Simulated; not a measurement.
Runs of the program on ScAs. Symmetry: Fm-3m, No. 225, cubic system. The conventional cell has a = 5.464 Å, b = 5.464 Å, c = 5.464 Å, α = 90.00°, β = 90.00°, γ = 90.00°. As (site symmetry m-3m) has 6 Sc at 2.73 Å as nearest neighbours. Sc (site symmetry m-3m) is surrounded by 6 As at 2.73 Å.

| task | level | potentials or basis | spin | U | cell | k mesh | cutoff (eV) | smearing | points for each segment of the path | driver | hubbard projectors | double counting | other keys | mesh quality | gap on the mesh (eV) | pressure (GPa) |
| --- | --- | --- | --- | --- | --- | --- | --- | --- | --- | --- | --- | --- | --- | --- | --- | --- |
| band structure | BPBE+D4 | built-in PAW | SOC, no magnetisation | - | as given | 8 × 8 × 8 | 420 | tetrahedron | 14 | - | - | - | - | not flagged | none | -4.8 |
| band structure | BPBE+D4 | built-in PAW | SOC, no magnetisation | - | as given | 8 × 8 × 8 | 420 | tetrahedron | 14 | chain | - | - | - | not flagged | none | -4.8 |
| density of states | LC-wPBE+D3(BJ) | as the typed override names | off | - | as given | 4 × 4 × 4 | 1143 | gaussian 0.025 eV | - | chain | - | - | hamiltonian.pseudopotentials = kind nc, accuracy standard; … | coarse | (a) | -6.0 |
| band structure | LDA | built-in PAW | SOC, no magnetisation | - | atoms moved at random, drawn with an rms of 0.15 Å | 7 × 7 × 7 | 420 | gaussian 0.01 eV | 14 | chain | - | - | - | not flagged | none | -4.5 |
| electric field gradients | PBE+U | built-in PAW | SOC, no magnetisation | Sc d U = 7 eV | volume scaled by 1.04 | 8 × 8 × 8 | 420 | cold 0.1 eV | - | chain | atomic | amf | - | not flagged | none | -0.5 |

Task: Fill in the values left out.

Result: (a) 2.79.

Caveats: some runs use coarse meshes; pairwise dispersion overbinds metals, which lowers pressure and volume (some runs); with tetrahedron occupations forces and stress needn't match the slope of the energy (some runs); the dispersion damping was fitted for another functional or another form of the correction (some runs); the PAW data sets come from PBE, with cores solved anew for the run's functional, which leaves a small shift of forces and pressure (some runs); the potentials were made for another functional, which shifts forces and pressure (some runs); the thresholds are loose for stress (some runs); U without spin polarisation on a metal has little footing (some runs).

A k mesh can miss the band edges, and rows without SOC leave out spin-orbit coupling on As.

A gap of «none» marks a metal or a gap under the smearing width.

Cost: 5 timed runs behind this (inputs of 2 atoms) took 9.1 to 66 s of wall time each (median 12 s), on 2 threads of Arm Neoverse V2. For example: BPBE+D4 band structure with spin-orbit coupling (2 runs), 11 to 12 s each; LDA band structure with spin-orbit coupling, 37 s. Each time covers all that its run computed. The hosts were shared, and the program was a development build.
